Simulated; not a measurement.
## Al₅C₃N — ²⁷Al NMR of the central transition

Cell: an entry of the Crystallography Open Database (COD), ions relaxed with PBE at fixed cell.

Space group P6_3/mmc (No. 194); a = 3.2800, c = 21.5500 Å, γ = 120.00°.

```csv
site,Wyckoff,site symmetry,x,y,z
Al1,4e,3m.,0.0000,0.0000,0.6528
Al3,4f,3m.,0.3333,0.6667,0.5475
Al9,2d,-6m2,0.3333,0.6667,0.7500
C11,4f,3m.,0.3333,0.6667,0.6380
C13,2a,-3m.,0.0000,0.0000,0.5000
N,2b,-6m2,0.0000,0.0000,0.7500
```

One atom of each set is listed.

Computed with an electronic-structure code: DFT, PBE, plane waves and PAW, scalar-relativistic, 420 eV cutoff, Γ-centred 12×12×2 k-points, Fermi–Dirac smearing 0.05 eV.

²⁷Al has I = 5/2 and Q = 146.6 mb (Pyykkö 2018); at 28.2 T its Larmor frequency is ν₀ = 313.1 MHz. Only the quadrupole interaction is simulated: positions count from each site's isotropic chemical shift, and J coupling is left out, as are shift anisotropy and dipolar coupling, which fast spinning averages.

Task: Give C_Q, η, the quadrupolar product P_Q = |C_Q|(1 + η²/3)^½, the second-order isotropic shift and the breadth of the pattern (fast magic-angle spinning) for each Al site.

Result: 

| site | first shell | C_Q (MHz) | η | P_Q (MHz) | δ_QIS (ppm) | breadth (kHz) |
| --- | --- | --- | --- | --- | --- | --- |
| Al1 | 3 C at 1.92 Å, 1 N at 2.09 Å | 22.9 | 0.00 | 22.9 | -32.0 | 21.5 |
| Al3 | 4 C at 1.95–2.15 Å | -12.9 | 0.00 | 12.9 | -10.1 | 6.79 |
| Al9 | 3 N at 1.89 Å, 2 C at 2.41 Å | 12.8 | 0.00 | 12.8 | -10.1 | 6.75 |

δ_QIS = −(ν_Q²/30ν₀²)[I(I+1) − 3/4](1 + η²/3) × 10⁶ ppm with ν_Q = 3|C_Q|/[2I(2I−1)]; it falls as 1/B₀² in ppm, and the breadth as 1/B₀ in kHz.

The broadest static pattern spans 52 kHz. The table holds for spinning faster than that; slower spinning leaves sidebands.

An axis of threefold or higher order runs through Al1, Al3 and Al9, so V_zz lies along it and η is zero.

At this cell the principal stresses reach 8 GPa in size with PBE, which can matter for small gradients.

Cost: the run behind this (18 atoms in its input) took 2.4 min of wall time on one thread of Arm Neoverse V1. Launch command: `dft run input.yaml --threads 1 --pin off --max-ram 2560MiB --backend cpu --events-out ev --progress --plain --runs-dir out`. The host was shared, so the time is rough. The program was a development build.
